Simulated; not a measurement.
## From barrier to diffusion: Ge in Ti

Theory: DFT PBE, scalar-relativistic, plane waves, PAW. Settings: 420 eV cutoff, 4×4×4 k-mesh, shifted by half a step, Gaussian smearing of 0.10 eV, no spin polarisation.

Host crystal, relaxed:

```
Ti
1.0
     4.57954    0.00000    0.00000
    -2.28977    3.96599    0.00000
     0.00000    0.00000    2.83217
Ti
3
Cartesian
  0.0000 0.0000 0.0000
  0.0000 2.6440 1.4161
  2.2898 1.3220 1.4161
```

In a supercell of 18 host sites, Ge trades places with a neighbouring Ti vacancy, moving 2.91 Å. Climbing-image nudged elastic band at fixed cell; the order of the saddle wasn't checked, and the small cell leaves errors of about a tenth of an eV.

```tsv
image	path (Å)	E − E(0) (eV)
0	0.00	0.000
1	0.47	0.236
2	0.95	0.519
3	1.42	0.623
4	1.89	0.519
5	2.37	0.236
6	2.84	0.000
```

Task: What are the barriers forward and back, and what attempt frequency does the shape suggest?

Result: Forward 0.62 eV, back 0.62 eV, the ends being level. For a sinusoidal profile E_b sin²(πx/l), with the Ge atom alone moving, ν = (1/l)√(E_b/2m) = 2.2×10¹² s⁻¹, within an order of magnitude of the customary 10¹³ s⁻¹; a true prefactor needs the vibrations at the minimum and at the saddle.

Task: With ν = 10¹³ s⁻¹, how often does the exchange happen at 300, 600 and 1000 K once atom and vacancy are neighbours, taking the host as solid throughout? Does that give the diffusivity?

Result: k = ν exp(−E_b/k_BT):
| T (K) | k (1/s) | wait (s) |
| --- | --- | --- |
| 300 | 342 | 2.9×10⁻³ |
| 600 | 5.8×10⁷ | 1.7×10⁻⁸ |
| 1000 | 7.2×10⁹ | 1.4×10⁻¹⁰ |

No. The atom can jump only when a vacancy is beside it, so where vacancies are thermal the activation energy of diffusion adds the vacancy's formation energy less any binding to Ge; where doping, quenching or off-stoichiometry fixes their number, it doesn't. And repeated exchanges only swap the two back and forth: Ge gets on when the vacancy moves round it by other jumps, which the correlation factor counts. An error of 0.1 eV in the barrier changes k by a factor of 48 at 300 K and 3.2 at 1000 K.

Cost: 1 run of about 73 core-minutes, on Intel Xeon Processor @ 2.50GHz (Skylake/Cascade Lake) (shared hosts).